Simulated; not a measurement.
# SiO2 (Ama2): a series of runs

The runs below take SiO2 through relaxation of cell and atoms, with PBE, RPBE+D3(BJ).

Program: an electronic-structure code. These are calculated values, not measurements. Logs are shortened: lines on timing, memory, paths and dates and some standing lists are left out, and cuts for length are marked.

**1. The crystal as given**

The structure is orthorhombic, space group Ama2 (No. 40). Conventional cell: a = 8.277 Å, b = 8.809 Å, c = 4.962 Å, α = 90.00°, β = 90.00°, γ = 90.00°. Si (site symmetry 1) is surrounded by 4 O at 1.61 Å. Around O (site symmetry 1) lie 2 Si at 1.61 Å. Around O (site symmetry 2) lie 2 Si at 1.61 Å. O (site symmetry m) is surrounded by 2 Si at 1.61 Å.

The cell comes from a database or a generator and needn't be the stable form of this composition.

**2. Relaxation of cell and atoms, PBE**

Contents of input.yaml:

```yaml
crystal:
  lattice:
    - [8.27706003, 0.0, 0.0]
    - [0.0, 4.40433797, 2.4810154021]
    - [0.0, -4.40433797, 2.4810154021]
  atoms:
    - { symbol: Si, position: [0.06267094, 0.65976343, 0.33132652] }
    - { symbol: Si, position: [0.56267094, 0.33132652, 0.65976343] }
    - { symbol: Si, position: [0.43732906, 0.65976343, 0.33132652] }
    - { symbol: Si, position: [0.93732906, 0.33132652, 0.65976343] }
    - { symbol: O, position: [0.95668027, 0.96807212, 0.53467447] }
    - { symbol: O, position: [0.5, 0.39658322, 0.39658322] }
    - { symbol: O, position: [0.04331973, 0.53467447, 0.96807212] }
    - { symbol: O, position: [0.75, 0.42638748, 0.73876801] }
    - { symbol: O, position: [0.45668027, 0.53467447, 0.96807212] }
    - { symbol: O, position: [0.25, 0.73876801, 0.42638748] }
    - { symbol: O, position: [0.54331973, 0.96807212, 0.53467447] }
    - { symbol: O, position: [0.0, 0.39658322, 0.39658322] }
hamiltonian:
  xc: pbe
  pseudopotentials: { kind: paw }
kpoints:
  mp_grid: { grid: [4, 6, 6] }
scf:
  occupations: { method: fermi_dirac, width: 0.05 }
output:
  forces: true
  stress: true
  eigenvalues: true
relax:
  f_tol: 0.01
  max_steps: 40
  cell: { stress_tol: 0.05 }
```

Potentials or basis: built-in PAW.

Command:

```bash
> dft run input.yaml --threads 4 --pin off --max-ram 11264MiB --backend cpu --events-out ev --progress --plain --runs-dir out
```

The log of the run:

```text
Warning: RAYON_NUM_THREADS=4 ignored (pool sized by the plan → 4); use --threads N
Engine: dft, aarch64-unknown-linux-gnu
Pseudopotentials: kind: paw
Pseudopotential: Si, paw, valence charge 4, recommended cutoff 420 eV (normal), Si.paw
Pseudopotential: O, paw, valence charge 6, recommended cutoff 420 eV (normal), O.paw
Functional definition: PBE
  parameter kappa = 0.804
  parameter beta = 0.06672455060314922
  exchange = pbe_x(kappa = kappa, mu = beta*pi^2/3)
  correlation = pbe_c(beta = beta)
Crystal: 12 atoms, lattice volume = 180.891 Å³
Basis set: ecut = 420 eV, 3541 PW (Γ), exchange–correlation on 120×72×72 points (8 copies of the dense FFT grid, shifted against one another)
Bands: 44, of which v1, the nominal top of the filled ones, is band 32 counted from 1 (31 counted from 0)
Symmetry: 4 space group operations
Space group: Ama2 (ITA 40), of the structure as read, at distance tolerance 5.7e-5 Å
k-points: 39 of 144 (time reversal used)
Non-local potential: Si, projectors of the file, l = 0: 2, l = 1: 2, l = 2: 2
Non-local potential: O, projectors of the file, l = 0: 2, l = 1: 2, l = 2: 1
PAW form: soft (Blöchl's): semilocal exchange-correlation on the pseudo side does not see the compensation charge
PAW one-centre angular grid: Si, 110 points (default); XC on 64 Gauss nodes
PAW one-centre angular grid: O, 110 points (default); XC on 64 Gauss nodes
Initial density: superposition of atomic densities (neutral atoms: chi_scale 0, normalization atom), corrected by the library's trained network
Initial wavefunctions: pseudopotential atomic-orbital guess
Functional: x = pbe(κ = 0.804, μ = 0.2195149727645171), c = pbe(β = 0.06672455060314922)
SCF iter   1: F=—  HF=-7096.322913 eV  |F-HF|=—  |Δ(HF+E_count)|=         —  Δρ=9.45e-4  dr2=5.39e-4  ethr=1.77e-3  ⟨swp⟩=7.1  Hψ=9210  notcnv=0  defer=51
preconditioner: auto → Resta (q_TF=auto, 2.294 Å⁻¹)  ε∞=2.8  [insulator: Δε(μ)=5.796 eV  Ē_g=16.683 eV  σ=0.050 eV  W_gap=1.00  n_scr=36 (ndim 8)  ℏωp=22.1 eV  f_vac=0.257  D(μ)=0.00/eV (n_scr^D=0)  ε∞_Penn≈2.8]
SCF iter   2: F=—  HF=-7096.325835 eV  |F-HF|=—  |Δ(HF+E_count)|=   2.92e-3  Δρ=5.14e-4  dr2=1.57e-4  ethr=8.42e-7  ⟨swp⟩=2.5  Hψ=3366  notcnv=0  defer=112
SCF iter   3: F=—  HF=-7096.326783 eV  |F-HF|=—  |Δ(HF+E_count)|=   9.47e-4  Δρ=2.17e-4  dr2=5.51e-5  ethr=2.45e-7  ⟨swp⟩=2.0  Hψ=2773  notcnv=0  defer=112
SCF iter   4: F=—  HF=-7096.326943 eV  |F-HF|=—  |Δ(HF+E_count)|=   1.60e-4  Δρ=4.29e-5  dr2=2.64e-6  ethr=8.60e-8  ⟨swp⟩=2.0  Hψ=2481  notcnv=0  defer=112
SCF iter   5: F=—  HF=-7096.326946 eV  |F-HF|=—  |Δ(HF+E_count)|=   3.42e-6  Δρ=1.63e-5  dr2=4.44e-7  ethr=4.12e-9  ⟨swp⟩=2.3  Hψ=2669  notcnv=0  defer=112
SCF iter   6: F=—  HF=-7096.326947 eV  |F-HF|=—  |Δ(HF+E_count)|=   8.59e-7  Δρ=1.25e-5  dr2=2.08e-7  ethr=1.56e-10  ⟨swp⟩=13.0  Hψ=9405  notcnv=0
SCF iter   7: F=-7096.326947 eV  HF=-7096.326947 eV  |F-HF|=6.67e-9  |Δ(HF+E_count)|=   3.08e-8  Δρ=2.31e-6  dr2=5.93e-9  ethr=1.56e-10  ⟨swp⟩=5.3  Hψ=6246  notcnv=0
SCF 1 converged in 7 iterations: F = -7096.326947 eV  dr2 = 5.93e-9
relax step   1: F+E_penalty+E_count = -7096.32694695 eV  Δ(F+E_penalty+E_count) = +0.000e0 eV  max|allowed force component| = 2.725e-1 eV/Å  Δτ_max = 0.0000 Å  P = +4.461 GPa  Ω = 180.891 Å³  (7 SCF iters, dr2 threshold 1.00e-7 eV, accepted)
Crystal: 12 atoms, lattice volume = 183.465 Å³
Basis set: ecut = 420 eV, 3609 PW (Γ), exchange–correlation on 120×72×72 points (8 copies of the dense FFT grid, shifted against one another)
Initial density: handed on by an earlier stage of this run
Initial wavefunctions: those handed on with the density
iter 1 solved again at ethr=2.41e-5 eV; its pass at ethr=3.10e-3 eV (dr2=1.54e-2 eV) is discarded
SCF iter   1: F=—  HF=-7096.372443 eV  |F-HF|=—  |Δ(HF+E_count)|=         —  Δρ=2.86e-3  dr2=1.38e-2  ethr=2.41e-5  ⟨swp⟩=2.1  Hψ=6531  notcnv=0
preconditioner: auto → Resta (q_TF=auto, 2.289 Å⁻¹)  ε∞=2.8  [insulator: Δε(μ)=5.689 eV  Ē_g=16.537 eV  σ=0.050 eV  W_gap=1.00  n_scr=36 (ndim 8)  ℏωp=21.9 eV  f_vac=0.262  D(μ)=0.00/eV (n_scr^D=0)  ε∞_Penn≈2.8]
SCF iter   2: F=—  HF=-7096.368253 eV  |F-HF|=—  |Δ(HF+E_count)|=   4.19e-3  Δρ=9.44e-4  dr2=1.25e-3  ethr=2.16e-5  ⟨swp⟩=2.0  Hψ=2700  notcnv=0
SCF iter   3: F=—  HF=-7096.367915 eV  |F-HF|=—  |Δ(HF+E_count)|=   3.38e-4  Δρ=4.30e-4  dr2=3.91e-4  ethr=1.95e-6  ⟨swp⟩=1.6  Hψ=2185  notcnv=0
SCF iter   4: F=—  HF=-7096.367910 eV  |F-HF|=—  |Δ(HF+E_count)|=   5.52e-6  Δρ=6.16e-5  dr2=8.00e-6  ethr=6.11e-7  ⟨swp⟩=3.0  Hψ=3115  notcnv=0
SCF iter   5: F=-7096.367910 eV  HF=-7096.367910 eV  |F-HF|=2.53e-7  |Δ(HF+E_count)|=   1.31e-7  Δρ=1.83e-5  dr2=4.65e-7  ethr=1.87e-9  ⟨swp⟩=9.5  Hψ=8982  notcnv=0
SCF 2 converged in 5 iterations: F = -7096.367910 eV  dr2 = 4.65e-7
[... 92 lines left out ...]
relax step  10: F+E_penalty+E_count = -7096.40048511 eV  Δ(F+E_penalty+E_count) = -1.335e-3 eV  max|allowed force component| = 2.623e-3 eV/Å  Δτ_max = 0.0000 Å  P = +0.014 GPa  Ω = 188.543 Å³  stress off target by 2.32e-2 GPa  SCF on the basis re-selected at this cell (its energy is not comparable with the rows above)  (5 SCF iters)
basis re-selected at this cell: Δ(F+E_penalty+E_count) = -1.335e-3 eV, ΔP = +0.003 GPa vs the last step (what re-selecting the basis moved, of the pressure what is left beyond the Pulay correction that the steps carried, after the strain that the cell walked since its last selection, with what the two solves' SCF thresholds leave and, on support functions, any second-order correction that the steps lacked; it is no measure of the basis error at this ecutwfc). This SCF's stress stands 2.32e-2 GPa from its target on what of the cell is left free (relax.cell.stress_tol is 5.00e-2 GPa) and its largest allowed force component is 2.62e-3 eV/Å (relax.f_tol is 1.00e-2 eV/Å): within both
SCF converged after 5 iterations
Free energy (F): -7096.400485 eV
Harris-Foulkes:  -7096.400485 eV  (|F-HF|=1.53e-10)
Internal energy: -7096.400485 eV  (E = F + TS)
E sigma→0 (E₀):  -7096.400485 eV
Fermi energy:    3.418978 eV
--- Per-component energies (eV) ---
  E_band       = -397.701623
  E_kinetic    = 1605.452364
  E_local      = -4835.654345  (includes V_loc(G=0)·N_el)
  E_nonlocal   = 479.333075
  E_hartree    = 1802.625253
  E_xc         = -815.406701
  E_vxc        = -946.202360  (∫ρ·V_xc dr)
  E_paw        = -3324.536980  (= ΣΔE_a)
  E_vpaw       = -305.901642  (= ΣTr[D̂ρ^β])
  E_aug_tail   = 0.020796  (compensation charges beyond the density's cutoff)
  E_ewald      = -2008.233946
  E_smearing   = -0.000000  (= −TS)
  E_closure    = -0.000000  (closes the sum)
  Σ components = -7096.400485   (vs F -7096.400485, Δ=0.00e0)
--- Forces (eV/Å), atoms counted from 1 ---
  atom   1  Si     0.00241959    -0.00262253    -0.00073159
  atom   2  Si     0.00241959     0.00262253    -0.00073159
  atom   3  Si    -0.00241959    -0.00262253    -0.00073159
  atom   4  Si    -0.00241959     0.00262253    -0.00073159
  atom   5  O     -0.00010979     0.00027602     0.00060869
  atom   6  O      0.00000000    -0.00000000     0.00040111
  atom   7  O      0.00010979    -0.00027602     0.00060869
  atom   8  O     -0.00000000    -0.00040433    -0.00015705
  atom   9  O     -0.00010979    -0.00027602     0.00060869
  atom  10  O     -0.00000000     0.00040433    -0.00015705
  atom  11  O      0.00010979     0.00027602     0.00060869
  atom  12  O      0.00000000    -0.00000000     0.00040111
  max |Σ_I F_I| component: 3.49e-6 eV/Å
--- Stress (GPa, compression-positive) ---
        0.008232       0.000000       0.000000
        0.000000       0.023158      -0.000000
        0.000000      -0.000000       0.010287
  P = ⅓ Tr σ = 0.0139 GPa (0.139 kbar)
--- Band table (eV; the first three rows and the last of 39) ---
  k-point 0: bands = ["-18.6318", "-18.2133", "-17.2598", "-16.6489", "-16.6435", "-16.6187", "-16.5939", "-16.5922", "-8.8123", "-7.7652", "-5.6126", "-5.0764", "-4.9791", "-4.8858", "-4.7360", "-4.5929", "-2.3346", "-2.1096", "-1.7273", "-1.6281", "-1.3927", "-1.1809", "-1.1691", "-1.1275", "-1.1202", "-1.0559", "-0.2753", "-0.1473", "-0.1248", "0.2322", "0.4523", "0.5444", "6.1623", "8.3537", "9.1286", "9.4805", "9.6310", "10.3784", "10.5167", "10.6671", "10.9893", "11.1025", "11.9654", "12.1262"]
  k-point 1: bands = ["-18.5609", "-18.1366", "-17.3499", "-16.7336", "-16.6534", "-16.6475", "-16.6042", "-16.6004", "-8.6209", "-7.5823", "-5.8675", "-5.1583", "-4.9401", "-4.8506", "-4.6302", "-4.4998", "-2.3620", "-2.1410", "-1.7423", "-1.6800", "-1.4317", "-1.3787", "-1.2317", "-1.1186", "-1.0445", "-0.9125", "-0.4682", "-0.1905", "-0.0987", "0.2166", "0.3627", "0.5080", "6.5307", "8.6547", "9.2367", "9.5300", "9.7625", "10.2895", "10.3467", "10.5510", "11.1958", "11.2995", "11.9172", "11.9865"]
  k-point 2: bands = ["-18.3722", "-17.9313", "-17.5827", "-17.0228", "-16.6584", "-16.6524", "-16.6168", "-16.6140", "-8.1452", "-7.1345", "-6.3942", "-5.4399", "-4.8408", "-4.7385", "-4.4499", "-4.3658", "-2.4218", "-2.1897", "-1.8881", "-1.8282", "-1.7288", "-1.3490", "-1.3203", "-1.0503", "-0.8882", "-0.7893", "-0.6254", "-0.3007", "-0.1435", "0.1294", "0.1457", "0.4392", "7.4383", "9.3090", "9.4520", "9.5949", "9.8710", "10.1664", "10.4013", "10.4811", "10.9639", "11.2233", "11.7589", "11.7700"]
  k-point 38: bands = ["-18.0748", "-18.0748", "-17.4041", "-17.4041", "-16.6512", "-16.6512", "-16.6454", "-16.6454", "-7.4829", "-7.4829", "-5.8764", "-5.8764", "-4.6319", "-4.6319", "-4.5319", "-4.5319", "-2.2160", "-2.2160", "-1.7583", "-1.7583", "-1.7204", "-1.7204", "-1.3489", "-1.3489", "-1.1151", "-1.1151", "-0.4823", "-0.4823", "-0.0110", "-0.0110", "0.2545", "0.2545", "8.7123", "8.7123", "9.2144", "9.2144", "10.1749", "10.1749", "10.8604", "10.8604", "11.0829", "11.0829", "11.8278", "11.8278"]
--- Relaxed structure (7 steps of the walk, 7 accepted, 3 SCFs on fresh bases) ---
  F+E_penalty+E_count = -7096.40048511 eV   max|allowed force component| = 2.623e-3 eV/Å   (the final SCF, on the basis selected at the relaxed cell)
  cell:  # Å, volume = 188.5433 Å³
    - [8.39238067243651, 1.127468756155676e-33, 8.45601567116757e-34]
    - [8.53407361935212e-34, 4.446011596583683, 2.5265353039718863]
    - [-3.4647603500207357e-34, -4.446011596583683, 2.5265353039718863]
  atoms:
    - { symbol: Si, position: [0.06262938556797841, 0.6603580922608145, 0.3305904671632672] }
    - { symbol: Si, position: [0.5626293855679784, 0.3305904671632672, 0.6603580922608145] }
    - { symbol: Si, position: [0.4373706144320215, 0.6603580922608145, 0.3305904671632672] }
    - { symbol: Si, position: [0.9373706144320217, 0.3305904671632672, 0.6603580922608145] }
    - { symbol: O, position: [0.9604667688080626, 0.969937267957241, 0.5345577172343229] }
    - { symbol: O, position: [0.5, 0.40240653386669567, 0.40240653386669567] }
    - { symbol: O, position: [0.03953323119193732, 0.5345577172343229, 0.969937267957241] }
    - { symbol: O, position: [0.7499999999999999, 0.4165964249601689, 0.7336984280751494] }
    - { symbol: O, position: [0.4604667688080627, 0.5345577172343229, 0.969937267957241] }
    - { symbol: O, position: [0.25, 0.7336984280751494, 0.4165964249601689] }
    - { symbol: O, position: [0.5395332311919373, 0.969937267957241, 0.5345577172343229] }
    - { symbol: O, position: [-4.366293380160912e-21, 0.40240653386669567, 0.40240653386669567] }
```

Wall time 2.3 min (4 threads of Arm Neoverse N1, shared host); peak memory 0.63 GiB.

What came out:

```
Free energy                            : -7096.4005 eV
Relaxed volume                         : 15.71 Å³/atom
Relaxed cell                           : a = 8.392 Å, b = 5.114 Å, c = 5.114 Å, α = 120.78°, β = 90.00°, γ = 90.00°
Space group after relaxing (to 0.05 Å) : Ama2 (No. 40)
Energy gained by relaxing              : 6.1 meV/atom
Ionic steps                            : 10
Pressure after relaxing                : 0.0 GPa
Largest force after relaxing           : 0.004 eV/Å
Band gap on the k mesh                 : 5.62 eV, direct
```

Forces in eV/Å, atoms in the order of the input:
```
Si   0.002 -0.003 -0.001
Si   0.002  0.003 -0.001
Si  -0.002 -0.003 -0.001
Si  -0.002  0.003 -0.001
O    0.000  0.000  0.001
O    0.000  0.000  0.000
O    0.000  0.000  0.001
O    0.000  0.000  0.000
O    0.000  0.000  0.001
O    0.000  0.000  0.000
O    0.000  0.000  0.001
O    0.000  0.000  0.000
```

Step by step:
| step | energy change (eV) | largest force (eV/Å) | volume (Å³) |
| --- | --- | --- | --- |
| 1 | 0.0000 | 0.2725 | 180.89 |
| 2 | -0.0410 | 0.1344 | 183.46 |
| 3 | -0.0506 | 0.0240 | 186.29 |
| 4 | -0.0486 | 0.0138 | 187.08 |
| 5 | -0.0489 | 0.0007 | 187.01 |
| 6 | -0.0724 | 0.0007 | 187.01 |
| 7 | -0.0698 | 0.0015 | 188.13 |
| 8 | -0.0734 | 0.0015 | 188.13 |
| 9 | -0.0722 | 0.0036 | 188.54 |
| 10 | -0.0735 | 0.0036 | 188.54 |

Final structure:
```yaml
crystal:
  lattice:
    - [8.39238, 0.00000, 0.00000]
    - [0.00000, 4.44601, 2.52654]
    - [0.00000, -4.44601, 2.52654]
  atoms:
    - { symbol: Si, position: [0.06263, 0.66036, 0.33059] }
    - { symbol: Si, position: [0.56263, 0.33059, 0.66036] }
    - { symbol: Si, position: [0.43737, 0.66036, 0.33059] }
    - { symbol: Si, position: [0.93737, 0.33059, 0.66036] }
    - { symbol: O, position: [0.96047, 0.96994, 0.53456] }
    - { symbol: O, position: [0.50000, 0.40241, 0.40241] }
    - { symbol: O, position: [0.03953, 0.53456, 0.96994] }
    - { symbol: O, position: [0.75000, 0.41660, 0.73370] }
    - { symbol: O, position: [0.46047, 0.53456, 0.96994] }
    - { symbol: O, position: [0.25000, 0.73370, 0.41660] }
    - { symbol: O, position: [0.53953, 0.96994, 0.53456] }
    - { symbol: O, position: [0.00000, 0.40241, 0.40241] }
```

Caveat: the plane-wave basis is chosen anew once the cell has moved, so the energies of steps on either side of that aren't comparable; the pressure holds a Pulay correction of +0.5 GPa for the finite cutoff.

**3. Relaxation of cell and atoms, RPBE+D3(BJ)**

Edit input.yaml of step 2 so:

```diff
@@ -19,4 +19,5 @@
 hamiltonian:
-  xc: pbe
+  xc: rpbe
   pseudopotentials: { kind: paw }
+  dispersion: d3bj
 kpoints:
```

Potentials or basis: built-in PAW.

Command:

```bash
> dft run input.yaml --threads 4 --pin off --max-ram 11264MiB --backend cpu --events-out ev --progress --plain --runs-dir out
```

Wall time 2.3 min (4 threads of Arm Neoverse N1, shared host); peak memory 0.62 GiB.

Results (log left out):

```
Free energy                            : -7127.7501 eV
Relaxed volume                         : 13.85 Å³/atom
Relaxed cell                           : a = 8.130 Å, b = 4.907 Å, c = 4.907 Å, α = 121.87°, β = 90.00°, γ = 90.00°
Space group after relaxing (to 0.05 Å) : Ama2 (No. 40)
Energy gained by relaxing              : 17.8 meV/atom
Ionic steps                            : 10
Pressure after relaxing                : 0.0 GPa
Largest force after relaxing           : 0.004 eV/Å
Band gap on the k mesh                 : 6.11 eV, indirect (least direct gap 6.12 eV)
```

Forces in eV/Å, atoms in the order of the input:
```
Si   0.004  0.001  0.000
Si   0.004 -0.001  0.000
Si  -0.004  0.001  0.000
Si  -0.004 -0.001  0.000
O    0.001 -0.001 -0.001
O    0.000  0.000 -0.001
O   -0.001  0.001 -0.001
O    0.000  0.001  0.001
O    0.001  0.001 -0.001
O    0.000 -0.001  0.001
O   -0.001 -0.001 -0.001
O    0.000  0.000 -0.001
```

Step by step:
| step | energy change (eV) | largest force (eV/Å) | volume (Å³) |
| --- | --- | --- | --- |
| 1 | 0.0000 | 0.4100 | 180.89 |
| 2 | -0.0291 | 0.3259 | 181.48 |
| 3 | -0.0996 | 0.0709 | 180.92 |
| 4 | -0.2333 | 0.1309 | 168.02 |
| 5 | -0.2349 | 0.0555 | 167.86 |
| 6 | -0.2356 | 0.0300 | 167.68 |
| 7 | -0.2356 | 0.0009 | 167.71 |
| 8 | -0.2118 | 0.0010 | 167.71 |
| 9 | -0.2177 | 0.0040 | 166.24 |
| 10 | -0.2134 | 0.0040 | 166.24 |

Final structure:
```yaml
crystal:
  lattice:
    - [8.12964, 0.00000, 0.00000]
    - [0.00000, 4.28884, 2.38389]
    - [0.00000, -4.28884, 2.38389]
  atoms:
    - { symbol: Si, position: [0.06317, 0.65789, 0.33281] }
    - { symbol: Si, position: [0.56317, 0.33281, 0.65789] }
    - { symbol: Si, position: [0.43683, 0.65789, 0.33281] }
    - { symbol: Si, position: [0.93683, 0.33281, 0.65789] }
    - { symbol: O, position: [0.94143, 0.95878, 0.55485] }
    - { symbol: O, position: [0.50000, 0.35331, 0.35331] }
    - { symbol: O, position: [0.05857, 0.55485, 0.95878] }
    - { symbol: O, position: [0.75000, 0.46733, 0.76339] }
    - { symbol: O, position: [0.44143, 0.55485, 0.95878] }
    - { symbol: O, position: [0.25000, 0.76339, 0.46733] }
    - { symbol: O, position: [0.55857, 0.95878, 0.55485] }
    - { symbol: O, position: [0.00000, 0.35331, 0.35331] }
```

Levels at points of the mesh, in eV from the valence-band top:
| k point | band 28 | band 29 | band 30 | band 31 | band 32 | band 33 | band 34 | band 35 | band 36 | band 37 |
| --- | --- | --- | --- | --- | --- | --- | --- | --- | --- | --- |
| (0.00, 0.00, 0.00) | -0.86 | -0.42 | -0.37 | -0.22 | -0.01 | 6.11 | 8.40 | 9.28 | 9.33 | 9.46 |
| (0.00, 0.00, -0.50) | -0.62 | -0.59 | -0.44 | -0.29 | -0.18 | 8.32 | 9.11 | 9.75 | 9.79 | 10.16 |
| (0.00, -0.50, -0.50) | -0.90 | -0.49 | -0.48 | -0.15 | -0.07 | 8.39 | 8.95 | 9.53 | 9.53 | 9.59 |
| (-0.50, 0.00, 0.00) | -0.99 | -0.44 | -0.44 | -0.04 | -0.04 | 7.03 | 7.03 | 9.25 | 9.25 | 10.37 |
| (-0.50, 0.00, -0.50) | -0.56 | -0.46 | -0.34 | -0.34 | -0.23 | 8.70 | 8.94 | 9.42 | 9.68 | 10.04 |
| (-0.50, -0.50, -0.50) | -1.02 | -0.34 | -0.34 | -0.15 | -0.15 | 8.73 | 8.73 | 9.37 | 9.37 | 9.58 |

Caveat: the plane-wave basis is chosen anew once the cell has moved, so the energies of steps on either side of that aren't comparable; the pressure holds a Pulay correction of +0.5 GPa for the finite cutoff; the PAW data sets come from PBE, with cores solved anew for the run's functional, which leaves a small shift of forces and pressure. A k mesh can miss the band edges.
